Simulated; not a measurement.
# GaAs: a relaxation

This session takes GaAs and sets out to find the bulk's equilibrium cell, then relax bulk Cs.

Method: DFT PBEsol, scalar-relativistic, plane waves, PAW.

1 further run of the same task is left out (set aside as unsound or not needed).

**Measured values to compare with.**

A printed reference work, textbook reports, for a bulk crystal of GaAs at 298 K: lattice constant a 5.65325 ± 0.00002 Å.

The runs below are set against these values where they give the same quantity.

**1. The system as given**

It takes space group F-43m (No. 216, cubic). The conventional cell has a = 5.750 Å, b = 5.750 Å, c = 5.750 Å, α = 90.00°, β = 90.00°, γ = 90.00°. Around Ga (site symmetry -43m) lie 4 As at 2.49 Å. As (site symmetry -43m) has 4 Ga at 2.49 Å as nearest neighbours.

As a file:

```
Ga As
1.0
     0.00000    2.87509    2.87509
     2.87509    0.00000    2.87509
     2.87509    2.87509    0.00000
Ga As
1 1
Direct
  0.00000 0.00000 0.00000
  0.75000 0.75000 0.75000
```

Source of the structure: the Materials Project (structure only).

**2. Quick check of gap, pressure and forces**

Input file input.yaml:

```yaml
crystal:
  lattice:
    - [0.0, 2.87509105, 2.87509105]
    - [2.87509105, 0.0, 2.87509105]
    - [2.87509105, 2.87509105, 0.0]
  atoms:
    - { symbol: Ga, position: [0.0, 0.0, 0.0] }
    - { symbol: As, position: [0.75, 0.75, 0.75] }
basis:
  ecutwfc: 420
kpoints:
  mp_grid: { grid: [6, 6, 6] }
hamiltonian:
  xc: pbesol
scf:
  occupations: { method: gaussian, width: 0.1 }
output:
  forces: true
  stress: true
  eigenvalues: true
```

Launch:

```console
> dft run input.yaml --threads 8 --pin off --max-ram 20480MiB --backend cpu --events-out ev --progress --plain --runs-dir out
```

The log of the run, shortened:

```text
[...]
SCF converged after 6 iterations
Free energy (F): -8556.811889 eV
[...]
E sigma→0 (E₀):  -8556.811515 eV
Entropy (-TS):   -0.000749 eV (-0.375 meV/atom)
Fermi energy:    7.456700 eV
[...]
--- Forces (eV/Å), atoms counted from 1 ---
  atom   1  Ga    -0.00000000     0.00000000    -0.00000000
  atom   2  As     0.00000000    -0.00000000     0.00000000
[...]
--- Stress (GPa, compression-positive) ---
       -2.905627       0.000000      -0.000000
        0.000000      -2.905627       0.000000
       -0.000000       0.000000      -2.905627
  P = ⅓ Tr σ = -2.9056 GPa (-29.056 kbar)
--- Band table (eV; the first three rows and the last of 16) ---
  k-point 0: bands = ["-27.7195", "-27.7195", "-27.7195", "-27.7113", "-27.7113", "-7.3240", "-7.3240", "-7.3240", "-7.2566", "-7.2566", "-5.0118", "7.3879", "7.3879", "7.3879", "7.4574", "11.0660", "11.0660", "11.0660"]
[...]
```

Run time: 0.45 s. Hardware: 8 threads of Arm Neoverse V1, shared host; peak memory 0.36 GiB.

Read-out: pressure -2.9 GPa, largest force 0.00 eV/Å, gap on this mesh 0.07 eV. The gap decides the next run's mesh: 10×10×10 points and a smearing of 0.01 eV.

**3. Relaxing cell and atoms**

Edit input.yaml of step 2 so:

```diff
@@ -11,3 +11,3 @@
 kpoints:
-  mp_grid: { grid: [6, 6, 6] }
+  mp_grid: { grid: [10, 10, 10] }
 hamiltonian:
@@ -15,3 +15,3 @@
 scf:
-  occupations: { method: gaussian, width: 0.1 }
+  occupations: { method: gaussian, width: 0.01 }
 output:
@@ -20 +20,6 @@
   eigenvalues: true
+relax:
+  adjacent_minimum: "off"
+  f_tol: 0.005
+  max_steps: 80
+  cell: { stress_tol: 0.05 }
```

Launch:

```console
> dft run input.yaml --threads 8 --pin off --max-ram 20480MiB --backend cpu --events-out ev --progress --plain --runs-dir out
```

The log of the run:

```text
Warning: RAYON_NUM_THREADS=8 ignored (pool sized by the plan → 8); use --threads N
Engine: dft, aarch64-unknown-linux-gnu
Pseudopotentials: kind: paw
Pseudopotential: Ga, paw, valence charge 13, recommended cutoff 420 eV (normal), Ga.paw
Pseudopotential: As, paw, valence charge 15, recommended cutoff 420 eV (normal), As.paw
Functional definition: PBEsol
  exchange = pbesol_x
  correlation = pbesol_c
Crystal: 2 atoms, lattice volume = 47.532 Å³
Basis set: ecut = 420 eV, 941 PW (Γ), exchange–correlation on 60×60×60 points (8 copies of the dense FFT grid, shifted against one another)
Bands: 18, of which v1, the nominal top of the filled ones, is band 14 counted from 1 (13 counted from 0)
Symmetry: 24 space group operations
Space group: F-43m (ITA 216), of the structure as read, at distance tolerance 3.6e-5 Å
k-points: 47 of 1000 (time reversal used)
Non-local potential: Ga, projectors of the file, l = 0: 2, l = 1: 2, l = 2: 3, l = 3: 1
Non-local potential: As, projectors of the file, l = 0: 2, l = 1: 2, l = 2: 3, l = 3: 1
PAW form: soft (Blöchl's): semilocal exchange-correlation on the pseudo side does not see the compensation charge
PAW frozen core: Ga, regenerated for the run's functional, and the local potential with it (the file was generated under x = pbe(κ = 0.804, μ = 0.2195149727645171), c = pbe(β = 0.06672455060314922))
PAW frozen core: As, regenerated for the run's functional, and the local potential with it (the file was generated under x = pbe(κ = 0.804, μ = 0.2195149727645171), c = pbe(β = 0.06672455060314922))
PAW one-centre angular grid: Ga, 590 points (default); XC on 64 Gauss nodes
PAW one-centre angular grid: As, 590 points (default); XC on 64 Gauss nodes
Initial density: superposition of atomic densities (neutral atoms: chi_scale 0, normalization atom), corrected by the library's trained network
Initial wavefunctions: pseudopotential atomic-orbital guess
Functional: x = pbesol(κ = 0.804, μ = 0.12345679012345678), c = pbesol(β = 0.046)
SCF iter   1: F=—  HF=-8556.840424 eV  |F-HF|=—  |Δ(HF+E_count)|=         —  Δρ=3.40e-3  dr2=9.11e-3  ethr=1.77e-3  ⟨swp⟩=6.0  Hψ=3938  notcnv=0
preconditioner: auto → none  [insulator: Δε(μ)=0.058 eV  Ē_g=15.163 eV  σ=0.010 eV  W_gap=1.00  n_scr=14 (ndim 8)  ℏωp=22.9 eV  f_vac=0.105  D(μ)=0.00/eV (n_scr^D=0)  ε∞_Penn≈3.3]
SCF iter   2: F=—  HF=-8556.837268 eV  |F-HF|=—  |Δ(HF+E_count)|=   3.16e-3  Δρ=1.15e-3  dr2=6.42e-4  ethr=3.25e-5  ⟨swp⟩=2.3  Hψ=1638  notcnv=0
SCF iter   3: F=—  HF=-8556.837310 eV  |F-HF|=—  |Δ(HF+E_count)|=   4.18e-5  Δρ=4.42e-4  dr2=1.04e-4  ethr=2.29e-6  ⟨swp⟩=2.0  Hψ=1469  notcnv=0
SCF iter   4: F=—  HF=-8556.837318 eV  |F-HF|=—  |Δ(HF+E_count)|=   7.60e-6  Δρ=2.07e-4  dr2=1.31e-5  ethr=3.72e-7  ⟨swp⟩=2.0  Hψ=1442  notcnv=0
SCF iter   5: F=—  HF=-8556.837326 eV  |F-HF|=—  |Δ(HF+E_count)|=   8.54e-6  Δρ=3.98e-5  dr2=4.46e-7  ethr=4.69e-8  ⟨swp⟩=2.0  Hψ=1269  notcnv=0
SCF iter   6: F=-8556.837327 eV  HF=-8556.837327 eV  |F-HF|=4.37e-9  |Δ(HF+E_count)|=   4.45e-7  Δρ=4.38e-6  dr2=6.05e-9  ethr=3.57e-10  ⟨swp⟩=5.1  Hψ=3657  notcnv=0
SCF 1 converged in 6 iterations: F = -8556.837327 eV  dr2 = 6.05e-9
relax step   1: F+E_penalty+E_count = -8556.83732673 eV  Δ(F+E_penalty+E_count) = +0.000e0 eV  max|allowed force component| = 9.368e-17 eV/Å  Δτ_max = 0.0000 Å  P = -2.971 GPa  Ω = 47.532 Å³  (6 SCF iters, dr2 threshold 1.00e-7 eV, accepted)
Crystal: 2 atoms, lattice volume = 45.600 Å³
Basis set: ecut = 420 eV, 893 PW (Γ), exchange–correlation on 60×60×60 points (8 copies of the dense FFT grid, shifted against one another)
Initial density: handed on by an earlier stage of this run
Initial wavefunctions: those handed on with the density
iter 1 solved again at ethr=4.82e-6 eV; its pass at ethr=3.10e-3 eV (dr2=1.35e-3 eV) is discarded
SCF iter   1: F=—  HF=-8556.858973 eV  |F-HF|=—  |Δ(HF+E_count)|=         —  Δρ=1.56e-3  dr2=1.36e-3  ethr=4.82e-6  ⟨swp⟩=2.0  Hψ=4911  notcnv=0
preconditioner: auto → none  [insulator: Δε(μ)=0.374 eV  Ē_g=15.386 eV  σ=0.010 eV  W_gap=1.00  n_scr=14 (ndim 8)  ℏωp=23.3 eV  f_vac=0.066  D(μ)=0.00/eV (n_scr^D=0)  ε∞_Penn≈3.3]
SCF iter   2: F=—  HF=-8556.858831 eV  |F-HF|=—  |Δ(HF+E_count)|=   1.43e-4  Δρ=7.15e-4  dr2=2.29e-4  ethr=4.82e-6  ⟨swp⟩=2.1  Hψ=1087  notcnv=0
SCF iter   3: F=—  HF=-8556.858854 eV  |F-HF|=—  |Δ(HF+E_count)|=   2.34e-5  Δρ=1.32e-4  dr2=1.16e-5  ethr=8.17e-7  ⟨swp⟩=3.0  Hψ=1552  notcnv=0
SCF iter   4: F=—  HF=-8556.858848 eV  |F-HF|=—  |Δ(HF+E_count)|=   6.33e-6  Δρ=4.54e-5  dr2=5.15e-7  ethr=4.16e-8  ⟨swp⟩=2.0  Hψ=1504  notcnv=0
SCF iter   5: F=-8556.858848 eV  HF=-8556.858848 eV  |F-HF|=2.14e-7  |Δ(HF+E_count)|=   4.35e-7  Δρ=1.83e-5  dr2=1.08e-7  ethr=7.14e-10  ⟨swp⟩=5.0  Hψ=3774  notcnv=0
SCF 2 converged in 5 iterations: F = -8556.858848 eV  dr2 = 1.08e-7
relax step   2: F+E_penalty+E_count = -8556.85884783 eV  Δ(F+E_penalty+E_count) = -2.152e-2 eV  max|allowed force component| = 2.718e-17 eV/Å  Δτ_max = 0.0000 Å  P = -0.439 GPa  Ω = 45.600 Å³  energy of the carried Pulay correction = +3.478e-4 eV  (5 SCF iters, dr2 threshold 2.00e-7 eV, accepted)
Crystal: 2 atoms, lattice volume = 45.281 Å³
iter 1 solved again at ethr=1.51e-7 eV; its pass at ethr=3.10e-3 eV (dr2=4.23e-5 eV) is discarded
SCF iter   1: F=—  HF=-8556.859308 eV  |F-HF|=—  |Δ(HF+E_count)|=         —  Δρ=2.72e-4  dr2=4.15e-5  ethr=1.51e-7  ⟨swp⟩=2.0  Hψ=4781  notcnv=0
preconditioner: auto → none  [insulator: Δε(μ)=0.425 eV  Ē_g=15.410 eV  σ=0.010 eV  W_gap=1.00  n_scr=14 (ndim 8)  ℏωp=23.4 eV  f_vac=0.072  D(μ)=0.00/eV (n_scr^D=0)  ε∞_Penn≈3.3]
SCF iter   2: F=—  HF=-8556.859305 eV  |F-HF|=—  |Δ(HF+E_count)|=   3.12e-6  Δρ=1.25e-4  dr2=7.14e-6  ethr=1.48e-7  ⟨swp⟩=1.9  Hψ=933  notcnv=0
SCF iter   3: F=—  HF=-8556.859306 eV  |F-HF|=—  |Δ(HF+E_count)|=   1.11e-6  Δρ=2.86e-5  dr2=6.41e-7  ethr=2.55e-8  ⟨swp⟩=2.8  Hψ=1316  notcnv=0
SCF iter   4: F=-8556.859306 eV  HF=-8556.859306 eV  |F-HF|=2.36e-9  |Δ(HF+E_count)|=   2.40e-7  Δρ=9.21e-6  dr2=2.06e-8  ethr=7.14e-10  ⟨swp⟩=5.1  Hψ=3907  notcnv=0
SCF 3 converged in 4 iterations: F = -8556.859306 eV  dr2 = 2.06e-8
relax step   3: F+E_penalty+E_count = -8556.85930587 eV  Δ(F+E_penalty+E_count) = -4.580e-4 eV  max|allowed force component| = 1.677e-17 eV/Å  Δτ_max = 0.0000 Å  P = +0.042 GPa  Ω = 45.281 Å³  energy of the carried Pulay correction = +4.066e-4 eV  (4 SCF iters, dr2 threshold 2.00e-7 eV, accepted)
Basis set: ecut = 420 eV, 893 PW (Γ), exchange–correlation on 54×54×54 points (8 copies of the dense FFT grid, shifted against one another)
Initial wavefunctions: pseudopotential atomic-orbital guess (no wavefunctions were taken with the density)
iter 1 solved again at ethr=2.53e-7 eV; its pass at ethr=3.10e-3 eV (dr2=7.07e-5 eV) is discarded
SCF iter   1: F=—  HF=-8556.858912 eV  |F-HF|=—  |Δ(HF+E_count)|=         —  Δρ=4.06e-5  dr2=2.65e-7  ethr=2.53e-7  ⟨swp⟩=3.0  Hψ=5988  notcnv=0
preconditioner: auto → none  [insulator: Δε(μ)=0.425 eV  Ē_g=15.409 eV  σ=0.010 eV  W_gap=1.00  n_scr=14 (ndim 8)  ℏωp=23.4 eV  f_vac=0.071  D(μ)=0.00/eV (n_scr^D=0)  ε∞_Penn≈3.3]
SCF iter   2: F=—  HF=-8556.858911 eV  |F-HF|=—  |Δ(HF+E_count)|=   1.47e-6  Δρ=3.84e-5  dr2=3.06e-7  ethr=9.48e-10  ⟨swp⟩=2.0  Hψ=1497  notcnv=0
SCF iter   3: F=—  HF=-8556.858911 eV  |F-HF|=—  |Δ(HF+E_count)|=   3.59e-8  Δρ=6.20e-6  dr2=1.62e-8  ethr=9.48e-10  ⟨swp⟩=2.0  Hψ=1260  notcnv=0
SCF iter   4: F=—  HF=-8556.858911 eV  |F-HF|=—  |Δ(HF+E_count)|=   2.24e-8  Δρ=2.39e-6  dr2=1.91e-9  ethr=5.78e-11  ⟨swp⟩=2.0  Hψ=1269  notcnv=0
SCF iter   5: F=—  HF=-8556.858911 eV  |F-HF|=—  |Δ(HF+E_count)|=  4.29e-10  Δρ=6.16e-7  dr2=1.14e-10  ethr=6.82e-12  ⟨swp⟩=2.0  Hψ=1504  notcnv=0
SCF iter   6: F=-8556.858911 eV  HF=-8556.858911 eV  |F-HF|=1.82e-12  |Δ(HF+E_count)|=  2.18e-11  Δρ=7.31e-8  dr2=1.31e-12  ethr=1.00e-12  ⟨swp⟩=5.0  Hψ=3594  notcnv=0
SCF 4 converged in 6 iterations: F = -8556.858911 eV  dr2 = 1.31e-12
relax step   4: F+E_penalty+E_count = -8556.85891084 eV  Δ(F+E_penalty+E_count) = +3.950e-4 eV  max|allowed force component| = 2.566e-17 eV/Å  Δτ_max = 0.0000 Å  P = +0.040 GPa  Ω = 45.281 Å³  stress off target by 4.04e-2 GPa  SCF on the basis re-selected at this cell (its energy is not comparable with the rows above)  (6 SCF iters)
basis re-selected at this cell: Δ(F+E_penalty+E_count) = +3.950e-4 eV, ΔP = -0.001 GPa vs the last step (what re-selecting the basis moved, of the pressure what is left beyond the Pulay correction that the steps carried, after the strain that the cell walked since its last selection, with what the two solves' SCF thresholds leave and, on support functions, any second-order correction that the steps lacked; it is no measure of the basis error at this ecutwfc). The dense FFT grid was sized anew with the basis: this SCF ran on 27×27×27 points, the steps before it on 30×30×30, so part of this shift can come from that change (see relax.cell in the input reference). This SCF's stress stands 4.04e-2 GPa from its target on what of the cell is left free (relax.cell.stress_tol is 5.00e-2 GPa) and its largest allowed force component is 2.57e-17 eV/Å (relax.f_tol is 5.00e-3 eV/Å): within both
SCF converged after 6 iterations
Free energy (F): -8556.858911 eV
Harris-Foulkes:  -8556.858911 eV  (|F-HF|=1.82e-12)
Internal energy: -8556.858911 eV  (E = F + TS)
E sigma→0 (E₀):  -8556.858911 eV
Fermi energy:    8.231645 eV
--- Per-component energies (eV) ---
  E_band       = -316.977090
  E_kinetic    = 219.360311
  E_local      = -3922.110592  (includes V_loc(G=0)·N_el)
  E_nonlocal   = -242.304891
  E_hartree    = 1973.019010
  E_xc         = -147.231758
  E_vxc        = -137.416392  (∫ρ·V_xc dr)
  E_paw        = -3742.720979  (= ΣΔE_a)
  E_vpaw       = -180.543370  (= ΣTr[D̂ρ^β])
  E_aug_tail   = -0.000137  (compensation charges beyond the density's cutoff)
  E_ewald      = -2696.699281
  E_core_change = 1.829407  (= ΣΔE_core)
  E_smearing   = -0.000000  (= −TS)
  E_closure    = 0.000000  (closes the sum)
  Σ components = -8556.858911   (vs F -8556.858911, Δ=0.00e0)
--- Forces (eV/Å), atoms counted from 1 ---
  atom   1  Ga    -0.00000000    -0.00000000     0.00000000
  atom   2  As     0.00000000     0.00000000    -0.00000000
  max |Σ_I F_I| component: 4.58e-17 eV/Å
--- Stress (GPa, compression-positive) ---
        0.040418      -0.000000      -0.000000
       -0.000000       0.040418       0.000000
       -0.000000       0.000000       0.040418
  P = ⅓ Tr σ = 0.0404 GPa (0.404 kbar)
--- Band table (eV; the first three rows and the last of 47) ---
  k-point 0: bands = ["-27.1484", "-27.1484", "-27.1484", "-27.1385", "-27.1385", "-6.7601", "-6.7601", "-6.7601", "-6.6813", "-6.6813", "-4.7173", "8.0189", "8.0189", "8.0189", "8.4441", "11.7192", "11.7192", "11.7192"]
  k-point 1: bands = ["-27.1483", "-27.1483", "-27.1483", "-27.1384", "-27.1384", "-6.7692", "-6.7577", "-6.7577", "-6.6814", "-6.6814", "-4.5996", "6.4793", "7.8595", "7.8595", "9.4331", "11.9532", "11.9552", "11.9552"]
  k-point 2: bands = ["-27.1483", "-27.1481", "-27.1481", "-27.1384", "-27.1384", "-6.7913", "-6.7520", "-6.7520", "-6.6814", "-6.6814", "-4.2618", "4.6975", "7.5164", "7.5164", "9.5338", "12.4144", "12.4144", "13.0993"]
  k-point 46: bands = ["-27.1483", "-27.1474", "-27.1466", "-27.1386", "-27.1378", "-6.8615", "-6.7268", "-6.7156", "-6.6938", "-6.6764", "-2.1634", "1.3618", "4.5348", "4.7075", "11.8493", "12.0085", "14.2507", "14.6381"]
--- Relaxed structure (3 steps of the walk, 3 accepted, 1 SCFs on fresh bases) ---
  F+E_penalty+E_count = -8556.85891084 eV   max|allowed force component| = 2.566e-17 eV/Å   (the final SCF, on the basis selected at the relaxed cell)
  cell:  # Å, volume = 45.2812 Å³
    - [-9.426438260856841e-34, 2.8289764069521897, 2.8289764069521897]
    - [2.8289764069521897, 5.09537203289559e-33, 2.8289764069521897]
    - [2.8289764069521897, 2.8289764069521897, 5.5794323760206705e-33]
  atoms:
    - { symbol: Ga, position: [7.640675737266444e-34, -8.310543199163775e-34, -8.212854194303749e-34] }
    - { symbol: As, position: [0.7499999999999999, 0.7499999999999999, 0.7499999999999999] }
```

Wall time 2.7 s (8 threads of Arm Neoverse V1, shared host); peak memory 0.44 GiB.

Relaxation path:

| step | energy from step 1 (eV/cell) | largest force component (eV/Å) | pressure (GPa) | volume (Å³) |
| --- | --- | --- | --- | --- |
| 1 | 0.0000 | 0.0000 | -2.97 | 47.53 |
| 2 | -0.0215 | 0.0000 | -0.44 | 45.60 |
| 3 | -0.0220 | 0.0000 | 0.04 | 45.28 |
| 4 | -0.0216 | 0.0000 | 0.04 | 45.28 |

Step 1 is the start. Step 4 repeats the geometry before it on a plane-wave basis chosen anew for that cell, so its energy need not be comparable with the rows above.

Lengths and angles in the start's conventional setting:

|  | before | after | change |
| --- | --- | --- | --- |
| a (Å) | 5.750 | 5.658 | -1.6 % |
| b (Å) | 5.750 | 5.658 | -1.6 % |
| c (Å) | 5.750 | 5.658 | -1.6 % |
| volume (Å³/atom) | 23.77 | 22.64 | -4.7 % |
| shortest distance (Å) | 2.490 | 2.450 | -1.6 % |
| space group (0.01 Å) | F-43m | F-43m | same |

The run keeps the 24 symmetry operations of the start, so it could not have lowered the symmetry.

**4. The film's bulk: Cs**

Symmetry: Im-3m, No. 229, cubic system. The conventional cell has a = 6.257 Å, b = 6.257 Å, c = 6.257 Å, α = 90.00°, β = 90.00°, γ = 90.00°.

**5. Probe: one point at the start (Cs)**

Input file input.yaml:

```yaml
crystal:
  lattice:
    - [-3.12846506, 3.12846506, 3.12846506]
    - [3.12846506, -3.12846506, 3.12846506]
    - [3.12846506, 3.12846506, -3.12846506]
  atoms:
    - { symbol: Cs, position: [0.0, 0.0, 0.0] }
basis:
  ecutwfc: 420
kpoints:
  mp_grid: { grid: [4, 4, 4] }
hamiltonian:
  xc: pbesol
scf:
  occupations: { method: gaussian, width: 0.1 }
output:
  forces: true
  stress: true
  eigenvalues: true
```

Launch:

```console
> dft run input.yaml --threads 8 --pin off --max-ram 20480MiB --backend cpu --events-out ev --progress --plain --runs-dir out
```

The log of the run, shortened:

```text
[...]
SCF converged after 6 iterations
Free energy (F): -5585.744158 eV
[...]
E sigma→0 (E₀):  -5585.731558 eV
Entropy (-TS):   -0.025201 eV (-25.201 meV/atom)
Fermi energy:    1.900947 eV
[...]
--- Forces (eV/Å), atoms counted from 1 ---
  atom   1  Cs     0.00000000    -0.00000000    -0.00000000
[...]
--- Stress (GPa, compression-positive) ---
       -0.161394       0.000000       0.000000
       -0.000000      -0.161394       0.000000
        0.000000      -0.000000      -0.161394
  P = ⅓ Tr σ = -0.1614 GPa (-1.614 kbar)
--- Band table (eV; the first three rows and the last of 8) ---
  k-point 0: bands = ["-21.9964", "-8.7204", "-8.7204", "-8.7204", "0.2750", "4.3547", "4.3547", "4.3547", "5.1819"]
[...]
```

Wall time 0.37 s (8 threads of Arm Neoverse V1, shared host); peak memory 0.36 GiB.

From the probe: pressure -0.2 GPa, largest force 0.00 eV/Å, gap on this mesh none (metal). By this gap the next run takes a mesh of 10×10×10.

[end of part 1 of 2]
